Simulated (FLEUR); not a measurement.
SnS2 (Berndtite-2T):

```
Sn S
1.0
     3.63900    0.00000    0.00000
    -1.81950    3.15147    0.00000
     0.00000    0.00000    5.86800
Sn S
1 2
Direct
  0.00000 0.00000 0.00000
  0.66667 0.33333 0.75000
  0.33333 0.66667 0.25000
```

```yaml
Program: FLEUR MaX-R8.1 (patched build s14)
Task: single point
Functional: PBE
Potentials_or_basis: all-electron
Basis: FLAPW
Kmax: 4.19 1/bohr
k_mesh: 8 × 8 × 5
Occupations: fermi-dirac, width 0.05 eV
Spin: no spin polarisation
Gmax: 13 1/bohr
Muffin-tin_radii: Sn 2.37, S 1.98 bohr
lmax: Sn 10, S 8
Local_orbitals_a_species: Sn 5, S 4
Max_iterations: 60
Mixing_factor: 0.05
Mixer: Anderson
Mixer_history: 15
Density_convergence: 1e-05 me/bohr^3
```

On this cell: largest force 0.247 eV/Å; band gap on the k mesh 1.46 eV, indirect (least direct gap 1.95 eV).

The same run follows on a disturbed copy (atoms moved at random, drawn with an rms of 0.05 Å):

```
CELL_PARAMETERS angstrom
3.63900 0.00000 0.00000
-1.81950 3.15147 0.00000
0.00000 0.00000 5.86800
ATOMIC_POSITIONS crystal
Sn 0.99016 0.98852 0.00451
S 0.66031 0.33255 0.74897
S 0.33613 0.66775 0.24460
```

**Question.** What does the disturbed cell give?

**Answer.** The energy moves by +11.3 meV/atom; largest force 0.886 eV/Å; band gap on the k mesh 1.46 eV, indirect (least direct gap 1.95 eV).

Forces on the atoms (eV/Å):
```
Sn   0.094  0.271 -0.838
S    0.046 -0.104 -0.001
S   -0.140 -0.168  0.839
```

Caveats: spin-orbit coupling is left out, which moves the levels of the heavy elements; an odd mesh through Γ misses points on the zone boundary, where band edges often lie.

Of two timed runs behind this (PBE single point; inputs of 3 atoms), the shorter needed 90 s of wall time and the longer 13 min, on one thread of Intel Xeon 6975P-C (Granite Rapids). Launch command: `inpgen -f crystal.txt -profile fastHighL; fleur`. The hosts were shared with other jobs.
